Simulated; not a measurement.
OH in its lowest state found on the top face of a (101) slab of TaRu (P4/mmm (No. 123)), 4 planes, outer planes TaRu (top) and TaRu (bottom); 1 a cell of 13.73 Å², its atoms last:

```
CELL_PARAMETERS angstrom
3.02346 0.00000 0.00000
0.00000 4.54033 0.00000
0.00000 0.00000 26.64678
ATOMIC_POSITIONS crystal
Ta 0.50000 0.94344 0.31899
Ru 0.00000 0.44344 0.31899
Ta 0.50000 0.38687 0.40364
Ru 0.00000 0.88687 0.40364
Ta 0.49929 0.88159 0.48819
Ru 0.00265 0.38086 0.48764
Ta 0.49498 0.38478 0.57979
Ru 0.99759 0.88433 0.56280
O 0.48268 0.38258 0.65138
H 0.19708 0.38158 0.66894
```

The calculation used DFT PBEsol, scalar-relativistic, plane waves, PAW. Cutoff 420 eV; k points 10×7×1 on the computed 10-atom cell (Γ-centred); Gaussian smearing, width 0.10 eV; no spin polarisation. A dipole correction removes the field between periodic images along c.

The clean top face has a work function of 4.58 eV. Adsorption changes the slab's dipole along +c by Δp = +0.0282 e·Å a cell (+0.14 D an adsorbate).

(1) What change of work function does the Helmholtz equation give?

(2) How does that compare with the calculation?

(3) What does the sign say about the electrons?

Spin-orbit coupling is left out, which matters for the bands of heavy elements. Spin polarisation was left out, and a magnetic state may lie lower.

## Answers

(1) A sheet of dipoles makes a step in an electron's potential energy of −e·Δp/(ε0·A), and e/ε0 = 180.95 eV·Å for Δp in e·Å: −180.95 × (0.0282)/13.73 = -0.37 eV. This is the change of φ(top) − φ(bottom). If the bottom face is unmoved, φ(top) becomes 4.20 eV.

(2) φ(top) changes by -0.34 eV and φ(bottom) by +0.04 eV, so their difference changes by -0.38 eV. The bottom face hardly moves.

(3) The change of dipole points out of the surface, so the work function falls. The molecule's own dipole can set this sign. Δp also holds the adsorbate's own dipole and the moves of the surface atoms, so it isn't a charge transfer alone.

Wall-clock times, where recorded: PBEsol cell relaxation (2 atoms), 78 s on one thread; PBEsol relaxation (5 runs, 2 to 10 atoms), 85 s to 11 min each on 1 to 4 threads. They ran on various Arm Neoverse and Intel Xeon processors (where recorded). Launch command of the longest: `dft run input.yaml --threads 4 --pin off --max-ram 10240MiB --backend cpu --events-out ev --progress --plain --runs-dir out`. Each time covers all that its run computed. Some hosts were shared, so the times are rough. The program was a development build.
